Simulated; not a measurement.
## YSi2Ir2: frozen-core PAW against all-electron methods

```xyz
5
Lattice="-2.0250 2.0250 4.9525 2.0250 -2.0250 4.9525 2.0250 2.0250 -4.9525" Properties=species:S:1:pos:R:3 pbc="T T T"
Y     0.0000    0.0000    0.0000
Si    0.0000    0.0000    3.7144
Si    0.0000    0.0000    6.1906
Ir    0.0000    2.0250    2.4762
Ir    2.0250    0.0000    2.4762
```

Atom numbers follow the list: Y1, Si2, Si3, Ir4, Ir5.

The conventional cell has a = 4.050 Å, b = 4.050 Å, c = 9.905 Å, α = 90.00°, β = 90.00°, γ = 90.00°. Y (atom 1) is surrounded by 8 Si at 3.12 Å and 8 Ir at 3.20 Å. Si (atom 2) has 4 Ir at 2.37 Å and 1 Si at 2.48 Å as nearest neighbours. Around Ir (atom 4) lie 4 Si at 2.37 Å.

The cell comes from COD entry 1538248, which wasn't checked; take it as a given geometry. It differs from other determinations.

Spin polarisation is left out, and whether a magnetic state lies lower isn't shown here.

Spin–orbit coupling is left out, though it moves levels of the heavy atoms by tenths of an eV or more.

Levels of theory: DFT, PBE, PAW with the program's default frozen-core files, scalar-relativistic; DFT, PBE, all-electron LAPW, scalar-relativistic.

For PAW: a Γ-centred 7×7×10 k mesh, Fermi–Dirac smearing of 0.08 eV, cutoff 420 eV, no spin polarisation; this mesh doesn't keep the crystal's whole symmetry, which leaves small spurious terms. LAPW targets a basis error of 1 meV/atom. The runs share mesh, smearing and spin set-up. Plane-wave (PAW) pressures include the program's estimate of the Pulay term.

Stress and pressure are positive in compression.

Levels count from the Fermi level.

PAW results:

```
                      quantity     PAW
                pressure (GPa)    5.91
               stress xx (GPa)    6.04
               stress zz (GPa)    5.64
        force on Si2, z (eV/Å)   1.046
highest filled level at Γ (eV)  -0.674
  lowest empty level at Γ (eV)   0.561
highest filled level at S (eV)  -0.144
  lowest empty level at S (eV)   0.141
```

Question: What does all-electron LAPW give for the same quantities?

Answer: 
```tsv
quantity	LAPW
pressure (GPa)	5.91
stress xx (GPa)	6.06
stress zz (GPa)	5.63
force on Si2, z (eV/Å)	1.048
highest filled level at Γ (eV)	-0.674
lowest empty level at Γ (eV)	0.563
highest filled level at S (eV)	-0.144
lowest empty level at S (eV)	0.141
```

Timing: of two timed runs behind this (inputs of 5 atoms), the shorter needed 34 s of wall time and the longer 3.6 min, on 2 threads (processor not recorded). The program was a development build.
